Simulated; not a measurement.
# BaTiO3 (P1): a series of runs, part 2 of 2

## (3) Relaxation of the atoms, PBE, 12.03 Å³/atom

The input, input.yaml:

```yaml
crystal:
  lattice:
    - [3.7048483134, -0.0904990728, 0.18507075]
    - [-0.1000989082, 4.1848400834, 0.02528513]
    - [0.1854048564, 0.0216819228, 3.8917432]
  atoms:
    - { symbol: Ba, position: [0.0079135, 0.88261446, 0.95959035] }
    - { symbol: Ti, position: [0.50574944, 0.42212167, 0.59782741] }
    - { symbol: O, position: [0.45838189, 0.78893258, 0.98165141] }
    - { symbol: O, position: [0.55779954, 0.89570064, 0.46568812] }
    - { symbol: O, position: [0.97015564, 0.51063065, 0.4952427] }
hamiltonian:
  xc: pbe
  pseudopotentials: { kind: paw }
kpoints:
  mp_grid: { grid: [6, 6, 6] }
scf:
  occupations: { method: fermi_dirac, width: 0.05 }
output:
  forces: true
  stress: true
  eigenvalues: true
relax:
  f_tol: 0.01
  max_steps: 40
```

Potentials or basis: built-in PAW.

The run is started by

```console
dft run input.yaml --threads 2 --pin off --max-ram 5632MiB --backend cpu --events-out ev --progress --plain --runs-dir out
```

Output:

```text
Warning: output.stress: scf.convergence.dr2_threshold = 1e-7 eV (the SCF's general default) is looser than the 5e-10 eV advised for a printed stress (1e-10 eV for each atom of the cell: 5). What an SCF threshold leaves in a stress goes as its square root, and in the free energy as the threshold itself, and one threshold admits the most on a small cell: of the crystals measured, under no hybrid functional and no lock of the moments, on runs that ended without the residual-converged pass, on stresses that held no estimate of that error, the worst erred by over 100 MPa in a component at 1e-7 eV an atom and by under 5 at 1e-10. Every solve of this run answers to scf.convergence.dr2_threshold, and the tensor of one is reported: a single SCF on the reported geometry and on this run's grids (its basis.xc_grid and basis.ecutrho_ratio typed), with scf.convergence.dr2_threshold at 5e-10 eV or tighter, prints it and tightens no other solve. Else set scf.convergence.dr2_threshold to 5e-10 eV or tighter. The threshold is an SCF's pass mark: one that does not reach it within its budget of iterations ends unconverged, or closes short of it on a stop that the run arms, and scf.convergence.dr2_threshold's page says what that costs each kind of run
Warning: RAYON_NUM_THREADS=2 ignored (pool sized by the plan → 2); use --threads N
Engine: dft, aarch64-unknown-linux-gnu
Pseudopotentials: kind: paw
Pseudopotential: Ba, paw, valence charge 10, recommended cutoff 420 eV (normal), Ba.paw
Pseudopotential: Ti, paw, valence charge 12, recommended cutoff 420 eV (normal), Ti.paw
Pseudopotential: O, paw, valence charge 6, recommended cutoff 420 eV (normal), O.paw
Functional definition: PBE
  parameter kappa = 0.804
  parameter beta = 0.06672455060314922
  exchange = pbe_x(kappa = kappa, mu = beta*pi^2/3)
  correlation = pbe_c(beta = beta)
Crystal: 5 atoms, lattice volume = 60.157 Å³
Basis set: ecut = 420 eV, 1175 PW (Γ), exchange–correlation on 50×60×54 points (8 copies of the dense FFT grid, shifted against one another)
Bands: 25, of which v1, the nominal top of the filled ones, is band 20 counted from 1 (19 counted from 0)
Symmetry: 1 space group operations
Space group: P1 (ITA 1), of the structure as read, at distance tolerance 3.9e-5 Å
k-points: 112 of 216 (time reversal used)
Non-local potential: Ba, projectors of the file, l = 0: 3, l = 1: 2, l = 2: 2, l = 3: 2
Non-local potential: Ti, projectors of the file, l = 0: 3, l = 1: 2, l = 2: 3, l = 3: 1
Non-local potential: O, projectors of the file, l = 0: 2, l = 1: 2, l = 2: 1
PAW form: soft (Blöchl's): semilocal exchange-correlation on the pseudo side does not see the compensation charge
PAW one-centre angular grid: Ba, 194 points (default); XC on 64 Gauss nodes
PAW one-centre angular grid: Ti, 590 points (default); XC on 64 Gauss nodes
PAW one-centre angular grid: O, 110 points (default); XC on 64 Gauss nodes
Initial density: superposition of atomic densities (neutral atoms: chi_scale 0, normalization atom), corrected by the library's trained network
Initial wavefunctions: pseudopotential atomic-orbital guess
Functional: x = pbe(κ = 0.804, μ = 0.2195149727645171), c = pbe(β = 0.06672455060314922)
[... 119 lines left out ...]
E sigma→0 (E₀):  -10158.813493 eV
Fermi energy:    12.581920 eV
--- Per-component energies (eV) ---
  E_band       = -100.304978
  E_kinetic    = 981.437421
  E_local      = -2051.702049  (includes V_loc(G=0)·N_el)
  E_nonlocal   = 205.041526
  E_hartree    = 813.124497
  E_xc         = -494.240703
  E_vxc        = -549.917784  (∫ρ·V_xc dr)
  E_paw        = -6746.430466  (= ΣΔE_a)
  E_vpaw       = -311.420697  (= ΣTr[D̂ρ^β])
  E_aug_tail   = 0.007466  (compensation charges beyond the density's cutoff)
  E_ewald      = -2866.051185
  E_smearing   = -0.000000  (= −TS)
  E_closure    = -0.000000  (closes the sum)
  Σ components = -10158.813493   (vs F -10158.813493, Δ=0.00e0)
--- Forces (eV/Å), atoms counted from 1 ---
  atom   1  Ba    -0.00090222     0.00032598    -0.00052556
  atom   2  Ti     0.00151638    -0.00124205     0.00110768
  atom   3  O      0.00177592    -0.00003658    -0.00259567
  atom   4  O      0.00029349     0.00159639     0.00020709
  atom   5  O     -0.00267676    -0.00062998     0.00180741
  max |Σ_I F_I| component: 1.38e-5 eV/Å
--- Stress (GPa, compression-positive) ---
       30.661810       5.574710     -14.066254
        5.574710      12.508891      -1.486733
      -14.066254      -1.486733      20.539139
  P = ⅓ Tr σ = 21.2366 GPa (212.366 kbar)
--- Band table (eV; the first three rows and the last of 112) ---
  k-point 0: bands = ["-44.7061", "-21.0953", "-21.0331", "-20.9642", "-13.3117", "-5.8387", "-5.0531", "-5.0055", "1.2659", "1.3740", "1.8278", "8.6880", "8.8482", "9.1133", "9.5455", "9.9240", "10.1906", "10.5084", "10.6196", "11.4163", "13.4350", "13.9388", "14.6322", "15.9569", "16.1093"]
  k-point 1: bands = ["-44.7057", "-21.0948", "-21.0346", "-20.9812", "-13.2649", "-5.8821", "-5.1101", "-4.9242", "1.3278", "1.5612", "1.8572", "8.3939", "8.6723", "9.0310", "9.3700", "9.6948", "9.8820", "10.1332", "10.5594", "10.9620", "13.9385", "14.1257", "14.6783", "16.2731", "16.5469"]
  k-point 2: bands = ["-44.7050", "-21.0944", "-21.0446", "-21.0071", "-13.1681", "-6.0762", "-5.1525", "-4.6924", "1.4143", "1.9115", "1.9879", "7.6614", "8.3085", "8.8603", "9.0536", "9.2798", "9.4199", "9.8680", "10.0809", "10.3369", "14.5535", "14.9107", "14.9993", "16.3201", "17.6768"]
  k-point 111: bands = ["-44.7012", "-21.1599", "-21.1054", "-21.0382", "-12.9174", "-4.9667", "-4.8558", "-4.5163", "0.3290", "0.6245", "0.8726", "6.6466", "7.2339", "7.6805", "8.5017", "8.8078", "9.5732", "10.9009", "11.0069", "11.6793", "15.7521", "15.9514", "16.2159", "17.8389", "18.1996"]
--- Relaxed structure (11 steps of the walk, 11 accepted, 0 SCFs on fresh bases) ---
  F+E_penalty+E_count = -10158.81349277 eV   max|allowed force component| = 2.678e-3 eV/Å
  atoms:
    - { symbol: Ba, position: [0.0006206940528454899, 0.9799471081727525, 0.9996957797250818] }
    - { symbol: Ti, position: [0.502863373381279, 0.4618861567071403, 0.4964387729936688] }
    - { symbol: O, position: [0.49546767876474557, 0.5013134329327963, 1.0011911788812171] }
    - { symbol: O, position: [0.4996935536406237, 1.0267554127499279, 0.49876807777632126] }
    - { symbol: O, position: [1.0013547101605067, 0.5300978894373833, 0.5039061806237118] }
```

Run time: 1.9 min. Hardware: 2 threads of Arm Neoverse V1, shared host; peak memory 0.5 GiB.

What came out:

| Quantity | Value |
| --- | --- |
| Free energy | -10158.8135 eV |
| Energy gained by relaxing | 2457.7 meV/atom |
| Ionic steps | 11 |
| Pressure after relaxing | 21.2 GPa |
| Largest force after relaxing | 0.003 eV/Å |
| Band gap on the k mesh | 1.76 eV, indirect (least direct gap 2.02 eV) |

Caveat: the pressure holds a Pulay correction of +0.6 GPa for the finite cutoff; spin-orbit coupling is left out, which moves the levels of the heavy elements; the thresholds are loose for stress.

## (4) Relaxation of the atoms, PBE, 12.03 Å³/atom

input.yaml: that of step 3 with these lines changed.

```diff
@@ -2,5 +2,5 @@
   lattice:
-    - [3.7048483134, -0.0904990728, 0.18507075]
-    - [-0.1000989082, 4.1848400834, 0.02528513]
-    - [0.1854048564, 0.0216819228, 3.8917432]
+    - [3.7046842267, -0.0534538714, 0.18507075]
+    - [-0.0582537891, 4.1846759967, 0.02528513]
+    - [0.1856588582, 0.0235410514, 3.8917432]
   atoms:
@@ -22,2 +22,6 @@
   eigenvalues: true
+  write_density: true
+  write_potential: true
+  elf: true
+  volumetric_format: npy
 relax:
```

The run is started by

```console
dft run input.yaml --threads 2 --pin off --max-ram 5632MiB --backend cpu --events-out ev --progress --plain --runs-dir out
```

Run time: 1.9 min. Hardware: 2 threads of Arm Neoverse V1, shared host; peak memory 0.5 GiB.

It converged, with:

```
Free energy                  : -10158.8493 eV
Energy gained by relaxing    : 2476.3 meV/atom
Ionic steps                  : 9
Pressure after relaxing      : 21.1 GPa
Largest force after relaxing : 0.012 eV/Å
Band gap on the k mesh       : 1.78 eV, indirect (least direct gap 2.04 eV)
```

Caveat: the pressure holds a Pulay correction of +0.6 GPa for the finite cutoff; spin-orbit coupling is left out, which moves the levels of the heavy elements; the thresholds are loose for stress.
